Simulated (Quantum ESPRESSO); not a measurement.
Runs of Quantum ESPRESSO 7.5 on SnS2. It takes space group P6_3mc (No. 186, hexagonal). The conventional cell has a = 3.676 Å, b = 3.676 Å, c = 12.339 Å, α = 90.00°, β = 90.00°, γ = 120.00°. Sn (site symmetry 3m) has 6 S at 2.58 Å as nearest neighbours. S (site symmetry 3m) is surrounded by 3 Sn at 2.58 Å. S (site symmetry 3m) has 3 Sn at 2.58 Å as nearest neighbours. Measurements of this composition are mostly on another form, of space group No. 164.

```csv
task,level,potentials or basis,form of the LDA correlation,gap on the mesh (eV),pressure (GPa),V0 of scaled cells (Å³/atom),B0 (GPa),largest force (eV/Å)
band structure,PBEsol,GBRV 1.5 PBEsol,-,1.32,-0.7,-,-,0.05
equation of state,LDA,GBRV 1.5 LDA,PZ81,-,-,23.37,81,-
equation of state,PBEsol,GBRV 1.5 PBEsol,-,-,-,23.88,(a),-
band structure,LDA,GBRV 1.5 LDA,PZ81,(b),-2.3,-,-,0.05
single point,PBEsol,GBRV 1.5 PBEsol,-,1.32,-0.7,-,-,0.05
```

Alike in all rows: no spin polarisation; cell as given; k mesh 8 × 8 × 3; cutoff (eV) 925; smearing fermi-dirac 0.05 eV.

Q: Estimate the missing entries.

A: (a) 76; (b) 1.21.

Caveats: spin-orbit coupling is left out, which moves the levels of the heavy elements (some runs); this functional lacks dispersion, which binds the layers, so the pressure and a relaxed spacing across them are unreliable (some runs); some levels on the path didn't converge (some runs); the cell was scaled at fixed shape and fractional positions, which overstates the stiffness of a crystal with free parameters, most of all of layers and chains (some runs); an odd mesh through Γ misses points on the zone boundary, where band edges often lie (some runs).

A k mesh can miss the band edges, and the runs leave out spin-orbit coupling on Sn.

Wall-clock times with 6 atoms in the input: PBEsol single point, 4.7 min; PBEsol equation of state, 8.9 min; LDA equation of state, 12 min; PBEsol band structure, 14 min; LDA band structure, 15 min. They ran on 2 MPI ranks of various AMD EPYC and Intel Xeon processors. The times give a sense of scale, and aren't a controlled comparison. The hosts were shared with other jobs, which can slow a run.
